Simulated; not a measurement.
**RbNO$_{3}$: energy from the work of forces and stress**

```
CELL_PARAMETERS angstrom
2.81972 1.62797 3.46027
-2.81972 1.62797 3.46027
0.00000 -3.25594 3.46027
ATOMIC_POSITIONS crystal
Rb 0.50509 0.50509 0.50509
N 0.96626 0.96626 0.96626
O 0.09510 0.70556 0.09510
O 0.70556 0.09510 0.09510
O 0.09510 0.09510 0.70556
```

Computed with DFT r2SCAN, scalar-relativistic, plane waves, PAW.

Plane waves to 500 eV, a k mesh through Γ of 6×6×6 on the computed 5-atom cell and Gaussian smearing (0.02 eV); no spin polarisation.

At the start the stress (GPa, compression positive, xx yy zz yz xz xy) is -3.42 -3.42 -0.69 0.00 0.00 0.00 and the forces (eV/Å) are Rb1 (0.00, 0.00, 0.14); N2 (0.00, 0.00, -0.07); O3 (-0.77, 0.44, -0.02); O4 (0.77, 0.44, -0.02); O5 (0.00, -0.89, -0.02). Each variant moves atoms by u and then strains the cell by ε, so an atom ends at (r + u)(1 + ε); shears are tensor components, each standing twice in ε. The starting volume is 95.30 Å³.

Variant 1: strain (xx yy zz yz xz xy, %) 2.10 2.68 -0.61 0.30 -0.52 0.50, moves (Å) Rb1 (0.004, -0.002, 0.015); N2 (0.003, -0.002, -0.030); O3 (0.003, -0.002, -0.030); O4 (0.008, 0.026, 0.022); O5 (-0.018, -0.020, 0.022). There the stress is -7.61 -6.68 -0.97 -0.16 0.27 0.81 GPa and the forces (eV/Å) are Rb1 (-0.01, 0.00, 0.11); N2 (-0.13, 0.08, 0.90); O3 (-1.87, 1.08, -0.25); O4 (1.68, 0.59, -0.38); O5 (0.33, -1.75, -0.38).

Variant 2: strain (xx yy zz yz xz xy, %) -1.93 -1.93 -0.43 0.00 0.00 0.00, moves (Å) Rb1 (0.000, 0.000, -0.154); N2 (0.000, 0.000, -0.138); O3 (0.246, -0.142, 0.097); O4 (-0.246, -0.142, 0.097); O5 (0.000, 0.284, 0.097). There the stress is -25.26 -25.26 2.60 0.00 0.00 0.00 GPa and the forces (eV/Å) are Rb1 (0.00, 0.00, 1.71); N2 (0.00, 0.00, 4.65); O3 (-6.48, 3.74, -2.12); O4 (6.48, 3.74, -2.12); O5 (0.00, -7.49, -2.12).

Variant 3: no strain, moves (Å) Rb1 (0.375, 0.000, 0.000). There the stress is -2.40 -3.00 0.18 -0.47 0.09 0.07 GPa and the forces (eV/Å) are Rb1 (-0.61, 0.00, 0.11); N2 (0.56, -0.06, -0.08); O3 (-0.86, 0.52, 0.03); O4 (0.78, 0.44, -0.16); O5 (0.12, -0.90, 0.09).

Variant 4: strain (xx yy zz yz xz xy, %) 0.34 1.60 -2.03 0.25 0.43 -1.09, moves (Å) Rb1 (-0.013, -0.008, -0.021); N2 (0.036, 0.021, 0.010); O3 (-0.010, -0.015, -0.011); O4 (0.005, 0.003, 0.033); O5 (-0.018, -0.001, -0.011). There the stress is -4.30 -6.31 -0.45 -0.05 -0.09 1.74 GPa and the forces (eV/Å) are Rb1 (0.05, 0.03, 0.20); N2 (-2.09, -1.20, -0.24); O3 (-0.55, 1.60, 0.03); O4 (1.48, 0.85, -0.02); O5 (1.11, -1.27, 0.03).

Estimate each change of free energy from forces and stresses by the trapezoid rule along the path (r + tu)(1 + tε), t from 0 to 1, and compare with the computed change.

The derivative of the energy along the path is −F·u(1 + tε) for the atoms and −V σ(1 + tε)⁻¹ : ε for the cell, with F, σ and V taken at t (σ positive in compression; 1 eV/Å³ = 160.2 GPa). Averaging t = 0 and t = 1 gives, in meV per atom:
```tsv
variant	work on atoms	work on cell	sum	computed
1	-5.3	29.3	23.9	24.1
2	854.2	-63.9	790.4	991.0
3	22.9	0.0	22.9	21.3
4	13.1	11.5	24.6	25.0
```

The rule is exact for a quadratic energy surface and overshoots a term ct³ by c/2, so the difference between the last two columns measures the net anharmonic part along the path (terms of opposite sign can cancel, and the finite basis adds a little): 1 to 20 % here. The largest difference belongs to a path far outside the harmonic range.

Cost: 5 runs of about 3.4 core-minutes in all, on Arm Neoverse V2 (shared hosts).